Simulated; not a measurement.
AgNO₃ (started from an entry of an open crystallographic database), relaxed with r2SCAN+rVV10. Ag has 9 O at 2.61–2.62 Å; N has 3 O at 1.25 Å; O has 1 N at 1.25 Å and 3 Ag at 2.61–2.62 Å.

Space group R3m:H (No. 160). a = 5.058 Å, b = 5.058 Å, c = 7.962 Å, α = 90.00°, β = 90.00°, γ = 120.00°

| atom | site | symmetry | x | y | z |
| --- | --- | --- | --- | --- | --- |
| Ag | 3a | 3m | 0.3333 | 0.6667 | 0.6741 |
| N | 3a | 3m | 0.3333 | 0.6667 | 0.0913 |
| O | 9b | .m | 0.4765 | 0.5235 | 0.0888 |

The questions ask for values computed with a PAW code on this geometry. No magnetic order and no zero-point or thermal motion.

**Question.** What gap does r2SCAN give, and where are the band edges?

**Answer.** The r2SCAN gap is indirect, 1.99 eV (L to T), below the direct gap of 2.71 eV at T.

**Question.** What does PBE+SOC give for the gap (6×6×6 mesh)?

**Answer.** The PBE+SOC gap is indirect, 1.52 eV (L to T), below the direct gap of 2.20 eV at T. Spin-orbit coupling itself accounts for -0.03 eV. The gap differs by -0.47 eV from r2SCAN's.

**Question.** How does the gap change from r2SCAN to HSE06 (4×4×4)?

**Answer.** The HSE06 gap is indirect, 3.39 eV (L to T), below the direct gap of 4.09 eV at T. The gap differs by +1.40 eV from r2SCAN's.

**Question.** What are ε∞ and the Born charges with r2SCAN?

**Answer.** ε∞: 3.81 along x and y, 2.60 along z. Born charges, averaged over directions: Ag +1.40, N +2.15, O -1.18 e.

**Question.** What fraction of exact exchange does the dielectric-dependent hybrid take (1/ε∞ of PBE, averaged over directions)?

**Answer.** 0.272.

**Question.** What do these levels agree on?

**Answer.** r2SCAN covers 24 % of the step from PBE to HSE06. Spin-orbit coupling moves the least or the direct gap by up to 0.05 eV, so it can be left out where a tenth of an eV counts. All these functionals give a gap of the same kind, indirect.

Only the levels marked +SOC include spin-orbit coupling.

The meshes of the hybrids are coarse, so their gaps aren't converged to the digits shown.

Run times: 7 of the runs behind this (inputs of 5 atoms) took 3.4 s to 1.8 min of wall time each (median 31 s), on 2 threads (processor not recorded). For example: PBE band structure, 5.6 s; r2SCAN single point, 6.7 s; r2SCAN+rVV10 relaxation, 91 s. Launch command: `dft run input.yaml --threads 2 --pin off --max-ram 29491MiB --backend cpu --events-out ev --progress --plain --runs-dir out`. The times give a sense of scale, and aren't a controlled comparison. The program was a development build.
